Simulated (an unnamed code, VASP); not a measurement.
Two plane-wave programs on CdO2

Contents of INCAR:

```
SYSTEM = CdO2
PREC = Accurate
ENCUT = 520
EDIFF = 1E-7
ISMEAR = -1
SIGMA = 0.05
LREAL = .False.
LASPH = .True.
NELM = 100
ALGO = Normal
ISIF = 2
LWAVE = .False.
LCHARG = .False.
GGA = PE
NBANDS = 19
```

KPOINTS

```
regular mesh
0
Gamma
  9 9 7
  0 0 0
```

POSCAR

```
CdO2
1.0
    3.4292477416      0.0000000000      0.0000000000
   -1.7146238708      2.9698156600      0.0000000000
    0.0000000000      0.0000000000      4.0920140466
Cd O
1 2
Direct
    0.0000000000      0.0000000000      0.0000000000
    0.3333333333      0.6666666667      0.2442190000
    0.6666666667      0.3333333333      0.7557810000
```

Contents of input.yaml:

```yaml
crystal:
  lattice:
    - [3.4292477416, 0.0, 0.0]
    - [-1.7146238708, 2.96981566, 0.0]
    - [0.0, 0.0, 4.0920140466]
  atoms:
    - { symbol: Cd, position: [0.0, 0.0, 0.0] }
    - { symbol: O, position: [0.3333333333, 0.6666666667, 0.244219] }
    - { symbol: O, position: [0.6666666667, 0.3333333333, 0.755781] }
hamiltonian:
  xc: pbe
  pseudopotentials: { kind: paw }
kpoints:
  mp_grid: { grid: [9, 9, 7] }
scf:
  occupations: { method: fermi_dirac, width: 0.05 }
output:
  forces: true
  stress: true
  eigenvalues: true
```

Change from the starting cell: volume scaled by 0.96.

Alike in both runs: task single point; functional PBE; k mesh 9 × 9 × 7; occupations fermi-dirac, width 0.05 eV; no spin polarisation.

```csv
,VASP,unnamed code
version,VASP 6.6.1,unnamed code
potentials or method,"VASP PAW PBE potentials, release 64 (Cd, O)",unnamed-code PAW
plane-wave cutoff (eV),520,420
valence electrons in the cell,24,32
```

The unnamed code gave:

| Property | Result |
| --- | --- |
| gap on the k mesh at the Fermi level (eV) | none |
| pressure (GPa) | -2.3 |
| largest component of the traceless stress (GPa) | 1.04 |
| rms of the force components (eV/Å) | 0.059 |

Question: What did VASP give for the same quantities?

Answer: gap on the k mesh at the Fermi level (eV): none; pressure (GPa): -0.7; largest component of the traceless stress (GPa): 1.84; rms of the force components (eV/Å): 0.121.

Atom by atom the forces differ by 0.062 eV/Å (rms over components). A gap of «none» marks a metal or a gap that the smearing closes. The two sets of potentials don't hold the same shells in valence.

Caveats: the pressure holds a Pulay correction of +0.6 GPa for the finite cutoff (unnamed code).

Time and hardware:

|  | VASP | unnamed code |
| --- | --- | --- |
| wall time | not given | 1.8 s |
| run on | 1 core | 2 threads |
| processor | AMD EPYC 9R45 (Zen 5) | Arm Neoverse V1 |
| launch command | `mpirun -np 1 vasp_std > vasp.out` | `dft run input.yaml --threads 2 --pin off --max-ram 5120MiB --backend cpu --events-out ev --progress --plain --runs-dir out` |

Each time is that of a single run on a host shared with other jobs, which can slow it. A run may also have computed things that aren't shown. The unnamed code was a development build.
